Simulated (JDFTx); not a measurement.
**AgAu in JDFTx: convergence with smearing width**

AgAu:

```
CELL_PARAMETERS angstrom
2.93517 0.00000 0.00000
-1.46758 2.54193 0.00000
0.00000 0.00000 4.69691
ATOMIC_POSITIONS crystal
Au 0.66667 0.33333 0.00000
Ag 0.00000 0.00000 0.50000
```

The cell comes from a database or a generator and needn't be the stable form of this composition.

| Quantity | Value |
| --- | --- |
| Program | JDFTx 1.7.0 (patched build) |
| Task | convergence study |
| Functional | PBEsol |
| Potentials or basis | PseudoDojo-SR-PBEsol-0.4-stringent with smoothed tails |
| Cutoff | 1116 eV |
| Density cutoff | 8925 eV |
| k mesh | 10 × 10 × 6 |
| Occupations | cold, width 0.3 eV |
| Spin | no spin polarisation |

These are the settings of the first run; the series varies smearing width, with any setting tied to it.

Hardware: 1 thread of Arm Neoverse V2 (shared host).

```tsv
smearing width	energy less the tightest run, at zero smearing (meV/atom)	pressure (GPa)	SCF cycles	CPU time (s)	peak memory (GiB)
0.3 eV	-0.40	-5.12	11	97	0.23
0.2 eV	-0.67	-5.07	11	94	0.23
0.15 eV	-0.92	-5.09	11	94	0.23
0.1 eV	-0.75	-5.11	11	97	0.23
0.05 eV	-0.30	-5.10	11	100	0.23
0.025 eV	-0.10	-5.11	11	100	0.23
0.01 eV	0.00	-5.11	11	100	0.23
```

Against the tightest run, the energy stays within 1 meV/atom from 0.3 eV on; the pressure stays within 0.1 GPa from 0.3 eV on. Narrower smearing needs a denser k mesh, so at a fixed mesh the narrowest width isn't the most accurate. The tightest run that finished is the yardstick and may itself not be fully converged.

Spin-orbit coupling is left out, which matters for the levels of Au.
